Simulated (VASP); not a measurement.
# Ga: how does this run end? (energy difference of two geometries)

Ga, Cmce (no. 64), 4 atoms in the cell. PBE, energy difference of two geometries; PAW potentials Ga_d (PBE set).

INCAR:
```
SYSTEM = Ga
GGA = PE
ISMEAR = 0
SIGMA = 2.0
LWAVE = .False.
LCHARG = .False.
ISIF = 2
PREC = Accurate
LASPH = .True.
LREAL = .False.
ALGO = Normal
EDIFF = 1E-6
NELM = 57
GGA_COMPAT = .False.
ENCUT = 370
KPAR = 8
```

KPOINTS:
```
Automatic mesh
0
Gamma
  9 9 8
  0 0 0
```

POSCAR.step1:
```
Ga
1.0
    2.2615000000     -3.8305000000      0.0000000000
    2.2615000000      3.8305000000      0.0000000000
    0.0000000000      0.0000000000      4.5240000000
Ga
4
Direct
    0.3451000000      0.6549000000      0.4190000000
    0.1549000000      0.8451000000      0.9190000000
    0.6549000000      0.3451000000      0.5810000000
    0.8451000000      0.1549000000      0.0810000000
```

POSCAR.step2:
```
Ga
1.0
    2.2153339849     -3.7523045894      0.0000000000
    2.2153339849      3.7523045894      0.0000000000
    0.0000000000      0.0000000000      4.4316475558
Ga
4
Direct
    0.3451000000      0.6549000000      0.4190000000
    0.1549000000      0.8451000000      0.9190000000
    0.6549000000      0.3451000000      0.5810000000
    0.8451000000      0.1549000000      0.0810000000
```

Commands (each step's output is kept before the next begins):
```
cat potpaw_PBE.64/Ga_d/POTCAR > POTCAR
cp POSCAR.step1 POSCAR
mpirun -np 8 vasp_std > vasp.out
cp POSCAR.step2 POSCAR
mpirun -np 8 vasp_std > vasp.out
```

## Answer

The run ends normally, but its results are wrong: energy difference 33.20 in place of 29.54 meV/atom.

Cause: smearing far too wide.

Changes that mend it:
```
(all steps)
- ISMEAR = 0
- SIGMA = 2.0
+ ISMEAR = 1
+ SIGMA = 0.1
```

The faulty run was also given a lower NELM, to keep it short.

The working inputs serve as the yardstick here. Their own meshes and cutoffs needn't be converged.

Cost: 3 timed runs behind this (inputs of 4 atoms) needed 90 s to 43 min of wall time each, on 8 MPI ranks of AMD EPYC 7R43 (Zen 3). Among them: PBE relaxation, 43 min. The hosts were shared with other jobs.
